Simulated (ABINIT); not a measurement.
The system is SrMoO3.

```xyz
5
Lattice="4.0806 0.0000 0.0000 0.0000 4.0806 0.0000 0.0000 0.0000 4.0806" Properties=species:S:1:pos:R:3 pbc="T T T"
Mo    0.0000    0.0000    0.0000
Sr    2.0403    2.0403    2.0403
O     0.0000    0.0000    2.0403
O     0.0000    2.0403    0.0000
O     2.0403    0.0000    0.0000
```

The cell is a database's computed one.

Base run:

* Program: ABINIT 10.8.3 (patched build)
* Functional: PBEsol
* Potentials or basis: JTH PAW PBE v2.0
* Cutoff: 626 eV
* k mesh: 7 × 7 × 7
* Occupations: fermi-dirac, width 0.05 eV
* Spin: no spin polarisation

Its results: band gap on the k mesh none (metal or under the smearing width); pressure -15.6 GPa.

**Question.** The run is repeated on the same cell with these changes: functional from PBEsol to BLYP. What comes out?

**Answer.** Band gap on the k mesh none (metal or under the smearing width); pressure -4.9 GPa.

BLYP binds less tightly than PBEsol, so the same cell stands under more pressure.

Caveats: so large a pressure means that the cell lies far from this level's equilibrium, or that cutoff or potentials fall short (some runs); the potentials were made for another functional, which shifts forces and pressure (some runs); the PAW data sets were made with another functional, which shifts forces and pressure a little (some runs).

Wall-clock times with 5 atoms in the input: PBEsol band structure, 1.7 min on one thread of Arm Neoverse V2; BLYP band structure, 1.9 min on one thread of Arm Neoverse V1. Launch command: `abinit run.abi > log 2>&1`. This isn't a like-for-like benchmark. The hosts were shared with other jobs, which can slow a run.
